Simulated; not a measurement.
**Charge transition levels of the Bi on the Si site in Si, term by term**

These are results of DFT PBE, scalar-relativistic, plane waves, PAW, not measurements. Settings: 420 eV cutoff, 2×2×2 k-mesh, shifted by half a step, Gaussian smearing of 0.01 eV, collinear spin in charge 0 alone.

Host crystal, relaxed:

```
Si
1.0
     0.00000    2.73505    2.73505
     2.73505    0.00000    2.73505
     2.73505    2.73505    0.00000
Si
2
Direct
  0.75000 0.75000 0.75000
  0.50000 0.50000 0.50000
```

The Bi on the Si site was set at (0.750, 0.750, 0.750) of the host cell, in a supercell of 32 sites (655 Å³), relaxed at fixed cell in each charge q, from a start with the atoms near it displaced at random. The host's Kohn–Sham gap is 0.61 eV and its static dielectric constant 13.0 (mean). For each charge: the supercell's free energy over the neutral one with q electrons exchanged at the valence band top, F(q) − F(0) + qE_v; the image-charge term; and the term that aligns the potential far from the defect with the host's.

Spin-orbit coupling is left out, which matters for the bands and energies of heavy elements.

| q | F(q) − F(0) + qE_v (eV) | image charge (eV) | alignment (eV) |
| --- | --- | --- | --- |
| +1 | -0.965 | 0.184 | 0.454 |
| 0 | 0.000 | 0.000 | 0.000 |

Q: Add the terms and find the levels between neighbouring charges, ε(q/q′) = [A(q′) − A(q)]/(q − q′), with and without the two corrections.

A: A(q): -0.327 eV for +1, 0.000 eV for 0.
| level | corrected (eV over E_v) | uncorrected (eV) |
| --- | --- | --- |
| (+1/0) | 0.33 | 0.97 |

As a check, a point charge in a simple cubic cell of this volume has q²αe²/(2εL) = 0.181 q² eV (e² = 14.40 eV Å, α = 2.837, L = 8.68 Å); the shape of the real cell can change it somewhat. The term grows as q², so it pushes donor levels down and acceptor levels up. The program doubts the alignment for q = +1, so levels beside it are uncertain by about that term.

Q: Which of these charges is lowest with the Fermi level at the valence band top, at mid-gap and at the conduction band bottom?

A: The line A(q) + qE_F that lies lowest gives the charge: +1 at E_F = 0.00 eV, +1 at E_F = 0.30 eV, 0 at E_F = 0.61 eV. In charge 0 the cell has partly filled levels, from a carrier spread over the host's bands, a defect level that the small cell broadens into a band, or a degenerate defect level, so the levels beside it are doubtful. Without the alignment that the program doubts, the level (+1/0) would lie at 0.78 eV, outside the gap, so these runs don't decide whether the defect changes charge there. Charges beyond those computed could lie lower near the band edges.

Q: The neutral defect forms at 1.60 eV with atoms taken from and returned to the elements. What are the formation energies at those three Fermi levels, and what share of sites would hold the defect at 1200 K with E_F at mid-gap, if the host still stood at that temperature?

A: E_f = E_f(0) + A(q) + qE_F = 1.27, 1.58, 1.60 eV. In the dilute limit the share is exp(−E_f/k_BT) = exp(−1.576/0.1034) = 2.4×10⁻⁷, leaving out degeneracy and vibrational entropy. Both elements stand at their elemental potentials, a limit that the host or competing compounds often put out of reach. The small cell and the narrow Kohn–Sham gap leave errors of tenths of an eV or more, which change the share by orders of magnitude.

Cost: 3 runs of about 8.7 core-minutes in all, on Arm Neoverse V2 (shared hosts).